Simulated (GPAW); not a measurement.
A run of GPAW 26.7.0 is set up as follows.

run.py

```python
from ase.dft.bandgap import bandgap
from ase.io import read, write
from ase.units import GPa
from gpaw import GPAW, PW

atoms = read('TaC.xyz')

calc = GPAW(mode=PW(800),
            xc='PBE',
            kpts={'size': (10, 10, 10), 'gamma': True},
            occupations={'name': 'methfessel-paxton', 'order': 0, 'width': 0.020999999999999998},
            nbands=19,
            convergence={'density': 1e-05, 'energy': 1e-05},
            maxiter=150,
            txt='gpaw.txt')
atoms.calc = calc
energy = atoms.get_potential_energy()
forces = atoms.get_forces()
stress = atoms.get_stress()
calc.write('gs.gpw')
write('result.traj', atoms)
print(f'Energy: {energy:.6f} eV')
print('Forces (eV/A):')
print(forces.round(4))
print('Stress (GPa):', (stress / GPa).round(3))
print('Fermi level:', round(calc.get_fermi_level(), 4), 'eV')
print(f'Gap: {bandgap(calc)[0]:.4f} eV, direct: {bandgap(calc, direct=True)[0]:.4f} eV')
```

The input TaC.xyz:

```xyz
2
Lattice="0.0000000000 2.2230000000 2.2230000000 2.2230000000 0.0000000000 2.2230000000 2.2230000000 2.2230000000 0.0000000000" Properties=species:S:1:pos:R:3 pbc="T T T"
Ta     0.0000000000      0.0000000000      0.0000000000
C      2.2230000000      2.2230000000      2.2230000000
```

Potentials or basis: GPAW PAW data sets (gpaw-data 1.2.1), pw.

The run is started by

```sh
$ OMP_NUM_THREADS=1 python run.py
```

What does it give for the band gap on the k mesh?

None (metal or under the smearing width).

Predict the pressure.

7.2 GPa.

Spin-orbit coupling is left out, which matters for the levels of Ta.

The PBE single point behind this (2 atoms in its input) took 22 s of wall time on one thread of Arm Neoverse V1. The host was shared, so the time is rough.
